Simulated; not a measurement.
Crystal: NaBi.

```
Bi Na
1.0
     3.40520    0.00000    0.00000
     0.00000    3.40520    0.00000
     0.00000    0.00000    4.86714
Bi Na
1 1
Direct
  0.00000 0.00000 0.00000
  0.50000 0.50000 0.50000
```

The cell is a database's computed one.

* Program: an electronic-structure code
* Task: relaxation of cell and atoms
* Functional: PBEsol
* Dispersion: D3(BJ)
* Potentials or basis: all-electron LAPW, scalar-relativistic
* Basis error allowed: 0.001 eV/atom
* k mesh: 8 × 8 × 6
* Occupations: fermi-dirac, width 0.05 eV
* Spin: no spin polarisation

At the start: volume 28.22 Å³/atom.

Problem. Where does the relaxation end?

Solution. Over 5 steps the energy falls by 21.6 meV/atom and the volume is 25.86 Å³/atom (-8.3 %); space group P4/mmm (No. 123, to 0.05 Å).

The path:
| step | energy change (eV) | largest force (eV/Å) | volume (Å³) |
| --- | --- | --- | --- |
| 1 | 0.0000 | 0.0000 | 56.44 |
| 2 | -0.0401 | 0.0000 | 52.78 |
| 3 | -0.0429 | 0.0000 | 51.66 |
| 4 | -0.0431 | 0.0000 | 51.73 |
| 5 | -0.0431 | 0.0000 | 51.73 |

Final structure:
```cif
data_structure
_symmetry_space_group_name_H-M 'P 1'
_symmetry_Int_Tables_number 1
_cell_length_a 3.3210
_cell_length_b 3.3210
_cell_length_c 4.6902
_cell_angle_alpha 90.000
_cell_angle_beta 90.000
_cell_angle_gamma 90.000
_cell_volume 51.73
loop_
_atom_site_label
_atom_site_type_symbol
_atom_site_fract_x
_atom_site_fract_y
_atom_site_fract_z
_atom_site_occupancy
Bi1 Bi 0.00000 0.00000 0.00000 1
Na1 Na 0.50000 0.50000 0.50000 1
```

Run time: the PBEsol+D3(BJ) cell relaxation behind this (2 atoms in its input) needed 38 s of wall time on one thread of Arm Neoverse V2, with a peak memory of 0.37 GiB. Launch command: `dft run input.yaml --threads 1 --pin off --max-ram 3072MiB --backend cpu --events-out ev --progress --plain --runs-dir out`. The host was shared, so the time is rough. The program was a development build.
